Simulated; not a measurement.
Runs of the program on CrBr2. The structure is monoclinic, space group C2/m (No. 12). Conventional cell: a = 7.489 Å, b = 3.662 Å, c = 6.507 Å, α = 90.00°, β = 96.41°, γ = 90.00°. Br (site symmetry m) is surrounded by 2 Cr at 2.55 Å. Around Cr (site symmetry 2/m) lie 4 Br at 2.55 Å. The cell is a database's computed one.

| spin | fixed moment (μB) | pressure (GPa) | moment (μB) | largest force (eV/Å) |
| --- | --- | --- | --- | --- |
| collinear, ferromagnetic start | 2.2 | -4.8 | 2.20 | 0.67 |
| collinear, ferromagnetic start | 4.5 | -1.0 | 4.50 | 0.10 |
| collinear, program default start | 0.0 | -7.3 | 0.00 | 0.98 |
| collinear, ferromagnetic start | 3.0 | -4.6 | 3.00 | 0.59 |
| collinear, ferromagnetic start | 6.0 | 3.6 | 6.00 | 0.83 |
| collinear, ferromagnetic start | 1.5 | -4.9 | 1.50 | 0.67 |
| collinear, ferromagnetic start | 3.8 | (b) | 3.80 | 0.44 |
| collinear, ferromagnetic start | 0.8 | (a) | 0.80 | (c) |

Alike in all rows: task single point; level PBEsol; potentials or basis built-in PAW; cell as given; k mesh 7 × 7 × 4; cutoff (eV) 420; smearing fermi-dirac 0.05 eV.

Question: Fill in the values left out.

Answer: (a) -5.1; (b) -2.9; (c) 0.65.

Caveats: this functional lacks dispersion, which binds the layers, so the pressure and a relaxed spacing across them are unreliable; the total moment is fixed, so each spin has its own Fermi level; the PAW data sets come from PBE, with cores solved anew for the run's functional, which leaves a small shift of forces and pressure; the thresholds are loose for stress.

Run times: 8 timed runs behind this (PBEsol single point; inputs of 3 atoms) took 4.7 to 19 s of wall time each (median 10 s), on 2 threads of Arm Neoverse V2. Launch command: `dft run input.yaml --threads 2 --pin off --max-ram 5632MiB --backend cpu --events-out ev --progress --plain --runs-dir out`. The hosts were shared, and the program was a development build.
